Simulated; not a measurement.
VSi2: competing structures

Method: DFT PBE, scalar-relativistic, plane waves, PAW. Settings: cutoff 420 eV, Γ-centred meshes no coarser than 0.19 Å⁻¹ for metals and 0.3 Å⁻¹ for insulators (2π included), Gaussian smearing.

All energies are static (0 K, no zero-point motion). The comparison covers the computed candidates alone. The k mesh leaves about 4 meV/atom of noise in metals. No run is spin-polarised.

```
#                    started from         space group  atoms  V (Å³/atom)  ΔE (meV/atom)  gap on mesh (eV)
1                   database cell    P6_222 (No. 180)      9         12.8              0              0.00
2             Cu2Sb type, changed    P4/nmm (No. 129)      6         13.9            194              0.00
3  sites of a reported Hg2Rh cell    P4/mmm (No. 123)      3         15.5            402              0.00
4           anatase type, changed  I4_1/amd (No. 141)      6         15.3            750              0.00
```

The lowest structure: Space group P6_222 (No. 180), hexagonal, a = 4.565 Å, c = 6.368 Å. Around V lie 10 Si at 2.51–2.67 Å and 4 V at 3.12 Å; around Si lie 5 Si at 2.48–2.67 Å, 5 V at 2.51–2.67 Å and 4 Si at 3.08–3.16 Å. Its energy against the elements is -0.48 eV/atom. The zero of energy is the lowest elemental structures computed at the same level; no fitted shifts are applied.

```cif
data_structure
_symmetry_space_group_name_H-M 'P6_222'
_symmetry_Int_Tables_number 180
_cell_length_a 4.5651
_cell_length_b 4.5651
_cell_length_c 6.3676
_cell_angle_alpha 90.000
_cell_angle_beta 90.000
_cell_angle_gamma 120.000
_cell_volume 114.92
loop_
_atom_site_label
_atom_site_type_symbol
_atom_site_symmetry_multiplicity
_atom_site_Wyckoff_symbol
_atom_site_fract_x
_atom_site_fract_y
_atom_site_fract_z
_atom_site_occupancy
V1 V 3 d 0.00000 0.50000 0.16667 1
Si1 Si 6 j 0.83720 0.67441 0.50000 1
```

The second: Space group P4/nmm (No. 129), tetragonal, a = 3.313 Å, c = 7.594 Å. Around V lie 9 Si at 2.52–2.64 Å and 4 V at 3.31 Å; Si on Wyckoff site a (2 atoms of the primitive cell) is coordinated by 4 Si at 2.34 Å and 4 V at 2.52 Å; Si on Wyckoff site c (2 atoms of the primitive cell) is coordinated by 5 V at 2.57–2.64 Å and 4 Si at 2.70 Å.

Timing: 10 of the runs behind this took 1.4 s to 2.6 min of wall time each (median 39 s), on 1 to 4 threads of various Arm Neoverse and Intel Xeon processors (where recorded). Launch command of the longest: `dft run input.yaml --threads 1 --pin off --max-ram 2560MiB --backend cpu --events-out ev --progress --plain --runs-dir out`. Some hosts were shared, and the program was a development build.
